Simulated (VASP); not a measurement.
# CsI: convergence, self-consistent run

CsI, Pm-3m (no. 221), 2 atoms in the cell. TPSS; PAW potentials Cs_sv, I (PBE set). VASP 6.6.1.

Wanted: energy within 0.2 meV/atom; levels at the zone centre within 0.003 eV.

What the run is for: comparing ways to start.

Levels at the zone centre: counted from the valence top at that point.

POSCAR:
```
CsI
1.0
    4.5667000000      0.0000000000      0.0000000000
    0.0000000000      4.5667000000      0.0000000000
    0.0000000000      0.0000000000      4.5667000000
Cs I
1 1
Direct
    0.0000000000      0.0000000000      0.0000000000
    0.5000000000      0.5000000000      0.5000000000
```

## How the run starts

| How the run starts | Energy less reference (meV/atom) | Levels at the zone centre, largest deviation (eV) | Time (s) |
|---|---|---|---|
| from scratch: 18 SCF iterations | 0.00 | 0.0000 | 57 |
| PBE orbitals (WAVECAR): 11 + 8 SCF iterations (time of both runs) | 0.00 | 0.0000 | 45 |
| PBE density (CHGCAR): 11 + 15 SCF iterations (time of both runs) | 0.00 | 0.0004 | 61 |
| loose PBE orbitals: 9 + 8 SCF iterations (time of both runs) | 0.00 | 0.0001 | 52 |

Chosen: from scratch: 18 SCF iterations; no other choice that stays within half of the tolerance saves 30 % of the time.

The chosen settings are those of the reference run.

Values of the reference run: Levels at the zone centre: 0, 0, 4.292 eV from the valence top at Gamma.

## The input

INCAR:
```
METAGGA  = TPSS           # meta-GGA
ISMEAR   = 0              # smearing method
SIGMA    = 0.03           # smearing width, eV
LWAVE    = F              # write WAVECAR
LCHARG   = F              # write CHGCAR
ISIF     = 2              # what is computed and relaxed
PREC     = Accurate       # precision mode
LASPH    = T              # aspherical terms in the spheres
LREAL    = F              # projectors in reciprocal space
ALGO     = Normal         # electronic algorithm
EDIFF    = 1E-6           # SCF threshold, eV
NELM     = 120            # most SCF steps
GGA_COMPAT= F            
ENCUT    = 440            # plane-wave cutoff, eV
EFERMI   = MIDGAP       
LMIXTAU  = T             
```

KPOINTS:
```
k-points
0
Gamma
  5 5 5
```

Commands:
```
cat potpaw_PBE.64/Cs_sv/POTCAR potpaw_PBE.64/I/POTCAR > POTCAR
mpirun -np 1 vasp_std > vasp.out
```

The chosen input took VASP 6.6.1 57 s on 1 core (AMD EPYC 7R43 (Zen 3)), a shared host.
